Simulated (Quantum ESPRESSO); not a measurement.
AgAu:

```
Au Ag
1.0
     2.93517    0.00000    0.00000
    -1.46758    2.54193    0.00000
     0.00000    0.00000    4.69691
Au Ag
1 1
Direct
  0.66667 0.33333 0.00000
  0.00000 0.00000 0.50000
```

The cell comes from a database or a generator and needn't be the stable form of this composition.

| Quantity | Value |
| --- | --- |
| Program | Quantum ESPRESSO 7.5 |
| Task | relaxation of cell and atoms |
| Functional | PBEsol |
| Potentials or basis | GBRV 1.5 PBEsol |
| Cutoff | 762 eV |
| Density cutoff | 6095 eV |
| k mesh | 10 × 10 × 6 |
| Occupations | fermi-dirac, width 0.05 eV |
| Spin | no spin polarisation |

At the start: pressure -5.2 GPa; volume 17.52 Å³/atom.

**Question.** Where does the relaxation end?

**Answer.** Over 7 steps the energy falls by 12.6 meV/atom and the volume is 16.83 Å³/atom (-4.0 %); space group P-6m2 (No. 187, to 0.05 Å).

Step by step:
```tsv
step	energy change (eV)	largest force (eV/Å)	pressure (GPa)	volume (Å³)
1	0.0000	0.0000	-5.21	35.04
2	-0.0117	0.0000	-3.79	34.62
3	-0.0232	0.0000	0.55	33.51
4	-0.0238	0.0000	0.17	33.59
5	-0.0246	0.0000	-0.25	33.69
6	-0.0252	0.0000	-0.33	33.70
7	-0.0253	0.0000	-0.13	33.66
```

Final structure:
```yaml
crystal:
  lattice:
    - [2.87629, 0.00000, 0.00000]
    - [-1.43815, 2.49094, 0.00000]
    - [0.00000, 0.00000, 4.69740]
  atoms:
    - { symbol: Au, position: [0.66667, 0.33333, 0.00000] }
    - { symbol: Ag, position: [0.00000, 0.00000, 0.50000] }
```

The PBEsol cell relaxation behind this (2 atoms in its input) took 2.1 min of wall time on 2 MPI ranks of Arm Neoverse V2. The host was shared with other jobs.
